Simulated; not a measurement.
# Ti2O (P-3m1): equation of state

One table from this session's results is given with a row withheld; the runs are named, their logs left out.

Computed with an electronic-structure code (DFT PBE, scalar-relativistic, plane waves, PAW, unless a step's input says otherwise).

1 further run of the same task is left out (it didn't finish). Runs told in other sessions of the task aren't counted.

## The structure to begin with

It takes space group P-3m1 (No. 164, trigonal). The conventional cell has a = 2.980 Å, b = 2.980 Å, c = 4.803 Å, α = 90.00°, β = 90.00°, γ = 120.00°. Ti (site symmetry 3m) has 3 O at 2.14 Å in its first shell of neighbours. Around O (site symmetry -3m) lie 6 Ti at 2.14 Å.

Coordinates:

```
Ti O
1.0
     2.97975    0.00000    0.00000
    -1.48988    2.58054    0.00000
     0.00000    0.00000    4.80261
Ti O
2 1
Cartesian
  1.4899 0.8602 1.2777
  0.0000 1.7204 3.5249
  0.0000 0.0000 0.0000
```

An earlier run at PBE left this cell at 12.310 Å³/atom and 0.01 GPa (14×14×8 mesh).

Volume factors to run: 0.980, 1.020, 0.960, 1.040.

Set-up of the first run:

File input.yaml:

```yaml
crystal:
  lattice:
    - [2.9597544499, 0.0, 0.0]
    - [-1.4798772249, 2.5632225426, 0.0]
    - [0.0, 0.0, 4.770377653]
  atoms:
    - { symbol: Ti, position: [0.6666666667, 0.3333333333, 0.2660431969], spin: 0.05 }
    - { symbol: Ti, position: [0.3333333333, 0.6666666667, 0.7339568031], spin: 0.05 }
    - { symbol: O, position: [0.0, 0.0, 0.0] }
basis:
  ecutwfc: 420
  ecutrho_ratio: 4
kpoints:
  mp_grid: { grid: [14, 14, 8] }
hamiltonian:
  xc: pbe
scf:
  occupations: { method: gaussian, width: 0.05 }
output:
  forces: true
  stress: true
  eigenvalues: true
  populations: true
magnetization:
  spin_polarized: true
relax:
  f_tol: 0.01
  max_steps: 40
  cell: { stress_tol: 0.1, fix: [volume] }
```

The run is started by

```console
dft run input.yaml --threads 2 --pin off --max-ram 2662MiB --backend cpu --events-out ev --progress --plain --runs-dir out
```

Among the steps run: At 0.980 of the relaxed volume; Scaling the volume by 1.020; At 0.960 of the relaxed volume; At 1.040 of the relaxed volume.

One of the session's tables, all rows but one given; the rest of the session is left out.

It belongs to the step «The fit». 

```
volume (Å³/atom)  energy (meV/atom)  pressure (GPa)
          11.817              12.03            8.09
          12.064                  ?               ?
          12.310               0.00            0.01
          12.556               2.68           -3.44
          12.802              10.39           -6.54
```

Q: Estimate the row for volume (Å³/atom) = 12.064 from the others.

Worked estimate for «energy (meV/atom)». A straight line through the neighbours (11.817, 12.03) and (12.310, 0.00) gives 12.03 + (0.00 − 12.03) × (12.064 − 11.817) / (12.310 − 11.817) = 6.00; a parabola fitted to 3 rows on both sides gives 3.10.

**Answer.** energy (meV/atom): 2.92; pressure (GPa): 3.83. In «energy (meV/atom)» the line misses by +3.08 and the parabola by +0.18.

Caveats from the session: Warnings in the runs' records: seeded moment not kept, stability check not made.

Timing: 5 of the runs behind this (inputs of 3 atoms) took 25 to 38 s of wall time each (median 27 s), on 2 threads of Arm Neoverse V2. The hosts were shared, and the program was a development build.
